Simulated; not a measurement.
Crystal: BiO.

```
CELL_PARAMETERS angstrom
1.99990 1.15464 3.12233
-1.99990 1.15464 3.12233
0.00000 -2.30928 3.12233
ATOMIC_POSITIONS crystal
Bi 0.00727 0.00727 0.00727
O 0.26773 0.26773 0.26773
```

The cell comes from a database or a generator and needn't be the stable form of this composition.

Base run:

| Item | Value |
| --- | --- |
| Program | unnamed code |
| Functional | LDA |
| Potentials or basis | all-electron LAPW, scalar-relativistic |
| Cutoff | 295 eV |
| Density cutoff | 1181 eV |
| Basis error allowed | 0.001 eV/atom |
| k mesh | 8 × 8 × 8 |
| Occupations | fermi-dirac, width 0.05 eV |
| Spin | no spin polarisation |

Its results: band gap on the k mesh none (metal or under the smearing width); pressure -5.0 GPa; largest force 0.044 eV/Å.

**Question.** After a change of settings the same cell gave: band gap on the k mesh none (metal or under the smearing width); pressure -2.0 GPa; largest force 0.023 eV/Å. Which change was it?
A. functional from LDA to PBEsol; potentials or basis from all-electron LAPW, scalar-relativistic to all-electron LAPW, inner shells corrected to Dirac's equation
B. functional from LDA to PBE; occupations from fermi-dirac, width 0.05 eV to gaussian, width 0.05 eV
C. functional from LDA to r2SCAN
D. functional from LDA to PBE; potentials or basis from all-electron LAPW, scalar-relativistic to all-electron PAW datasets made for the crystal

**Answer.** C.

Caveats: spin-orbit coupling is left out, which moves the levels of the heavy elements; an odd number of electrons without spin polarisation forces a metal; a magnetic or distorted state may lie lower.

Not every run made on this cell is shown here.

Run times: 11 timed runs behind this (inputs of 2 atoms) needed 17 to 75 s of wall time each (median 52 s), on one thread of various Arm Neoverse and Intel Xeon processors. Among them: LDA band structure, 41 s; PBE band structure, 46 s; PBEsol single point, 51 s; r2SCAN band structure, 52 s; PBE single point, 59 s; PBEsol band structure (2 runs), 73 to 75 s each. This isn't a like-for-like benchmark. The hosts were shared, and the program was a development build.
